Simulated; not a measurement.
**Ta2O5: relaxation of cell and atoms with PBEsol**

Crystal: Ta2O5.

```xyz
7
Lattice="-2.6517 2.6517 4.7935 2.6517 -2.6517 4.7935 2.6517 2.6517 -4.7935" Properties=species:S:1:pos:R:3 pbc="T T T"
Ta    0.0000    0.0000    7.6880
Ta    0.0000    0.0000    1.8991
O     1.3259    1.3259    2.3968
O     1.3259    1.3259   -2.3968
O     1.3259   -1.3259    2.3968
O    -1.3259    1.3259    2.3968
O     0.0000    0.0000    0.0000
```

The cell comes from a database or a generator and needn't be the stable form of this composition.

- Program: an electronic-structure code
- Task: relaxation of cell and atoms
- Functional: PBEsol
- Potentials or basis: built-in PAW
- Cutoff: 420 eV (not typed: the program's choice for these potentials)
- k mesh: 7 × 7 × 7
- Occupations: fermi-dirac, width 0.05 eV
- Spin: no spin polarisation
- Target pressure: 30 GPa
- Target pressure (GPa): 30

| Property | Result |
| --- | --- |
| Relaxed volume | 13.81 Å³/atom |
| Relaxed cell | a = 5.084 Å, b = 5.084 Å, c = 5.084 Å, α = 117.01°, β = 117.01°, γ = 95.26° |
| Space group after relaxing (to 0.05 Å) | I4/mmm (No. 139) |
| Energy change on relaxing (the enthalpy is what falls) | +526.5 meV/atom |
| Ionic steps | 13 |
| Pressure after relaxing | 30.0 GPa |
| Band gap on the k mesh | 0.21 eV, direct |

The path:
| step | energy change (eV) | largest force (eV/Å) | volume (Å³) |
| --- | --- | --- | --- |
| 1 | 0.0000 | 0.1173 | 134.83 |
| 2 | 0.7560 | 0.2897 | 117.91 |
| 3 | 1.4874 | 0.6322 | 112.74 |
| 4 | 1.7995 | 1.4586 | 109.96 |
| 5 | 1.9281 | 0.9601 | 107.82 |
| 6 | 2.4997 | 1.1836 | 103.75 |
| 7 | 3.4284 | 0.0802 | 98.06 |
| 8 | 3.5499 | 0.0153 | 97.27 |
| 9 | 3.5645 | 0.0032 | 97.19 |
| 10 | 3.5864 | 0.0038 | 97.19 |
| 11 | 3.7266 | 0.1208 | 96.42 |
| 12 | 3.6833 | 0.0017 | 96.65 |
| 13 | 3.6854 | 0.0019 | 96.65 |

Final structure:
```cif
data_structure
_symmetry_space_group_name_H-M 'P 1'
_symmetry_Int_Tables_number 1
_cell_length_a 5.0836
_cell_length_b 5.0836
_cell_length_c 5.0836
_cell_angle_alpha 117.009
_cell_angle_beta 117.009
_cell_angle_gamma 95.263
_cell_volume 96.65
loop_
_atom_site_label
_atom_site_type_symbol
_atom_site_fract_x
_atom_site_fract_y
_atom_site_fract_z
_atom_site_occupancy
Ta1 Ta 0.74342 0.74342 0.00000 1
Ta2 Ta 0.25658 0.25658 0.00000 1
O1 O 0.50000 0.50000 0.50000 1
O2 O 0.00000 0.00000 0.50000 1
O3 O 0.00000 0.50000 0.00000 1
O4 O 0.50000 0.00000 0.00000 1
O5 O 0.00000 0.00000 0.00000 1
```

Levels at points of the mesh, in eV from the valence-band top:
```
           k point  band 25  band 26  band 27  band 28  band 29  band 30  band 31  band 32
(0.00, 0.00, 0.00)    -1.24    -0.79    -0.79     0.00     0.21     2.21     2.24     2.24
```

Run time: 71 s on 4 threads of Arm Neoverse N1, with other jobs on the host, peak memory 0.56 GiB.

Caveat: the volume moved by over 15 %; odd divisions of the mesh miss points on the zone boundary, where band edges often lie, so the gap on the mesh can be too wide; the plane-wave basis is chosen anew once the cell has moved, so the energies of steps on either side of that aren't comparable; the pressure holds a Pulay correction of +0.7 GPa for the finite cutoff; spin-orbit coupling is left out, which moves the levels of the heavy elements; the PAW data sets come from PBE, with cores solved anew for the run's functional, which leaves a small shift of forces and pressure. PBEsol gaps usually lie below the measured ones, often by a third to a half.
